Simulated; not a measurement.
# Mechanical response of LiPd (P-6m2)

```
CELL_PARAMETERS angstrom
2.71046 0.00000 0.00000
-1.35523 2.34733 0.00000
0.00000 0.00000 4.07448
ATOMIC_POSITIONS crystal
Li 0.00000 0.00000 0.00000
Pd 0.33333 0.66667 0.50000
```

Conventional cell: a = 2.710 Å, b = 2.710 Å, c = 4.074 Å, α = 90.00°, β = 90.00°, γ = 120.00°. Around Li (atom 1) lie 6 Pd at 2.57 Å and 6 Li at 2.71 Å. Pd (atom 2) is surrounded by 6 Li at 2.57 Å and 6 Pd at 2.71 Å.

Unless marked otherwise, the numbers come from LDA, all-electron LAPW, scalar-relativistic. k mesh 18×18×10, strains of ±0.005, Fermi-Dirac smearing of 0.100 eV, basis error target 1 meV/atom. The cell was relaxed by PAW under this functional, which moved its volume by -5 % from the database entry's.

The cell is hexagonal and carries a residual pressure of 0.01 GPa at this level. Each strain component that symmetry leaves independent is applied at ±0.005, the ions relax wherever a strain frees them, and the stress (tension positive, GPa) is read. Shears are engineering strains, γ = 2ε.

```
strain    size      σxx      σyy      σzz      σyz     σxz     σxy
    xx  -0.005  -1.0941  -0.5331  -0.2600   0.0000  0.0000  0.0000
    xx  +0.005   1.0338   0.5259   0.1952   0.0000  0.0000  0.0000
    zz  -0.005  -0.2305  -0.2305  -0.7701   0.0000  0.0000  0.0000
    zz  +0.005   0.2245   0.2245   0.6924   0.0000  0.0000  0.0000
    yz  -0.005   0.0000   0.0028  -0.0332  -0.1233  0.0000  0.0000
    yz  +0.005   0.0000   0.0028  -0.0332   0.1233  0.0000  0.0000
```

A central difference gives one constant, for example C11 ≈ (1.0338 − (-1.0941))/(0.01) = 212.8 GPa; the program then imposes the crystal's symmetry on the whole matrix.

(1) What are the independent elastic constants?

(2) Is the crystal stable against homogeneous strain?

(3) What moduli does a random aggregate of grains have?

(4) With the density of 7.261 g/cm³, how fast does sound travel, and what Debye temperature follows?

(5) How far do the constants move if PAW replaces LAPW in the same cell?

(6) How do the constants change if the ions are clamped to the homogeneous strain?

Answers

(1) C11 = 212.8, C12 = 105.9, C13 = 45.5, C33 = 146.3, C44 = 24.7 GPa.

(2) The least eigenvalue of the 6×6 matrix is 24.7 GPa, so yes.

(3) Voigt and Reuss bounds: B from 99.0 to 107.3 and G from 37.4 to 45.6 GPa; their means are B = 103.1 and G = 41.5 GPa. Then E = 9BG/(3B + G) = 109.7 GPa, ν = (3B − 2G)/(6B + 2G) = 0.323 and B/G = 2.49, on the ductile side of Pugh's 1.75 (a rule of thumb).

(4) 

```
direction  slow (m/s)  middle (m/s)  fast (m/s)
        x        1843          2713        5413
        y        1843          2713        5413
        z        1843          1843        4488
```

The mean of v⁻³ over directions and branches gives v_m = 2619 m/s and θ_D = (ħ/k_B) v_m (6π²n)^(1/3) = 332 K, n being atoms per volume. Young's modulus spans 76 to 156 GPa over directions, and the universal anisotropy index is 1.17.

(5) 

| constant | LAPW (GPa) | PAW (GPa) | difference |
| --- | --- | --- | --- |
| C11 | 212.8 | 212.5 | -0.3 |
| C12 | 105.9 | 105.8 | -0.1 |
| C13 | 45.5 | 45.4 | -0.1 |
| C33 | 146.3 | 146.1 | -0.2 |
| C44 | 24.7 | 24.6 | -0.1 |

(6) Clamped values, with the change against relaxed ions: C11 = 229.0 (+16.2), C12 = 89.7 (-16.2), C13 = 45.5 (+0.0), C33 = 146.3 (+0.0), C44 = 24.7 (+0.0) GPa.

Known limits: responses of metals move with mesh and smearing; the softest shear constant rests on one k mesh, and a soft shear can herald a distortion on cooling; elastic stability says nothing of phonons or of other phases; the frozen-core PAW files of the compared runs were fitted under PBE, their cores solved anew for this functional.

Time and hardware: 3 timed runs behind this (LDA elastic-constant; inputs of 2 atoms) took 6.8 to 34 min of wall time each, on one thread of Arm Neoverse V2. Launch command: `dft run input.yaml --threads 1 --pin off --max-ram 2560MiB --backend cpu --events-out ev --progress --plain --runs-dir out`. The hosts were shared, and the program was a development build.
